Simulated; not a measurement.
# Elastic constants of Ba2NF (R-3m), step by step

```yaml
crystal:
  lattice:
    - [1.97269, 1.13893, 6.60916]
    - [-1.97269, 1.13893, 6.60916]
    - [0.00000, -2.27786, 6.60916]
  atoms:
    - { symbol: Ba, position: [0.75787, 0.75787, 0.75787] }
    - { symbol: Ba, position: [0.24213, 0.24213, 0.24213] }
    - { symbol: N, position: [0.50000, 0.50000, 0.50000] }
    - { symbol: F, position: [0.00000, 0.00000, 0.00000] }
```

Unless marked otherwise, the numbers come from PBEsol, all-electron LAPW, scalar-relativistic. k mesh 6×6×6, strains of ±0.003, fixed occupations, basis error target 1 meV/atom. The cell was relaxed by PAW under this functional, which moved its volume by -5 % from the database entry's. This phase needn't be the one found at ambient conditions.

The cell is trigonal and carries a residual pressure of 0.00 GPa at this level. Each strain component that symmetry leaves independent is applied at ±0.003, the ions relax wherever a strain frees them, and the stress (tension positive, GPa) is read. Shears are engineering strains, γ = 2ε.

| strain | size | σxx | σyy | σzz | σyz | σxz | σxy |
| --- | --- | --- | --- | --- | --- | --- | --- |
| xx | -0.003 | -0.2833 | -0.1068 | -0.1091 | -0.0174 | 0.0000 | 0.0000 |
| xx | +0.003 | 0.2859 | 0.1123 | 0.1057 | 0.0156 | 0.0000 | 0.0000 |
| zz | -0.003 | -0.1054 | -0.1054 | -0.2248 | 0.0000 | 0.0000 | 0.0000 |
| zz | +0.003 | 0.1094 | 0.1094 | 0.2228 | 0.0000 | 0.0000 | 0.0000 |
| yz | -0.003 | -0.0133 | 0.0192 | -0.0014 | -0.0663 | 0.0000 | 0.0000 |
| yz | +0.003 | 0.0197 | -0.0138 | -0.0015 | 0.0673 | 0.0000 | 0.0000 |

A central difference gives one constant, for example C11 ≈ (0.2859 − (-0.2833))/(0.006) = 94.9 GPa; the program then imposes the crystal's symmetry on the whole matrix.

Task: What are the independent elastic constants?

Result: C11 = 94.9, C12 = 36.5, C13 = 35.8, C14 = 5.5, C33 = 74.6, C44 = 22.3 GPa.

Task: Is the crystal stable against homogeneous strain?

Result: The least eigenvalue of the 6×6 matrix is 19.2 GPa, so yes.

Task: What moduli does a random aggregate of grains have?

Result: Voigt and Reuss bounds: B from 52.7 to 53.4 and G from 23.8 to 25.2 GPa; their means are B = 53.0 and G = 24.5 GPa. Then E = 9BG/(3B + G) = 63.6 GPa, ν = (3B − 2G)/(6B + 2G) = 0.300 and B/G = 2.17, on the ductile side of Pugh's 1.75 (a rule of thumb, made for metals; it doesn't predict ductility here).

Task: With the density of 5.734 g/cm³, how fast does sound travel, and what Debye temperature follows?

Result: 

```
direction  slow (m/s)  middle (m/s)  fast (m/s)
        x        1831          2370        4067
        y        1952          2256        4076
        z        1970          1970        3607
```

The mean of v⁻³ over directions and branches gives v_m = 2293 m/s and θ_D = (ħ/k_B) v_m (6π²n)^(1/3) = 243 K, n being atoms per volume. Young's modulus spans 51 to 79 GPa over directions, and the universal anisotropy index is 0.31.

Task: How far do the constants move if PAW replaces LAPW in the same cell?

Result: 

```
constant  LAPW (GPa)  PAW (GPa)  difference
     C11        94.9       94.8        -0.1
     C12        36.5       36.5         0.0
     C13        35.8       35.8         0.0
     C14         5.5        5.5         0.0
     C33        74.6       74.5        -0.1
     C44        22.3       22.2        -0.1
```

Known limits: the frozen-core PAW files of the compared runs were fitted under PBE, their cores solved anew for this functional.

Of two timed runs behind this (PBEsol elastic-constant; inputs of 4 atoms), the shorter needed 69 s of wall time and the longer 7.5 min, on 2 threads of Arm Neoverse V2. Launch command: `dft run input.yaml --threads 2 --pin off --max-ram 5120MiB --backend cpu --events-out ev --progress --plain --runs-dir out`. The hosts were shared, so the times are rough. The program was a development build.
